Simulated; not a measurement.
**ScPt3 under changes of volume**

One of the cells (15.501 Å³/atom); the others are scaled copies at fixed shape and fractional positions:

```
CELL_PARAMETERS angstrom
3.95800 0.00000 0.00000
0.00000 3.95800 0.00000
0.00000 0.00000 3.95800
ATOMIC_POSITIONS crystal
Pt 0.50000 0.50000 0.00000
Pt 0.50000 0.00000 0.50000
Pt 0.00000 0.50000 0.50000
Sc 0.00000 0.00000 0.00000
```

- Program: an electronic-structure code
- Functional: PBE
- Potentials or basis: built-in PAW
- Cutoff: 420 eV (not typed: the program's choice for these potentials)
- k mesh: 7 × 7 × 7
- Occupations: fermi-dirac, width 0.05 eV
- Spin: no spin polarisation

```csv
volume (Å³/atom),energy over the lowest point (meV/atom),pressure (GPa)
14.571,?,?
14.881,61.24,18.4
15.191,31.51,12.7
15.501,12.14,7.6
15.811,1.99,3.2
16.121,0.00,-0.8
16.431,5.24,-4.3
```

Problem. What does the run at 14.571 Å³/atom give?

Solution. Energy over the lowest point 102.68 meV/atom; pressure 24.7 GPa.

Worked out: A Birch-Murnaghan fit of order 3 (a polynomial in V^(-2/3)) to the other rows has its minimum at 16.05 Å³/atom with B0 = V·E''(V) = 199 GPa and B' = 5.2. It gives 102.69 meV/atom at 14.571 Å³/atom, against the run's 102.68, and -dE/dV = 24.7 GPa, against 24.7.

Energies are extrapolated to zero smearing.

Time and hardware: 7 timed runs behind this (PBE single point; inputs of 4 atoms) took 1.2 to 1.9 s of wall time each (median 1.4 s), on 2 threads of Arm Neoverse V1. Launch command: `dft run input.yaml --threads 2 --pin off --max-ram 5120MiB --backend cpu --events-out ev --progress --plain --runs-dir out`. The hosts were shared with other jobs. The program was a development build.
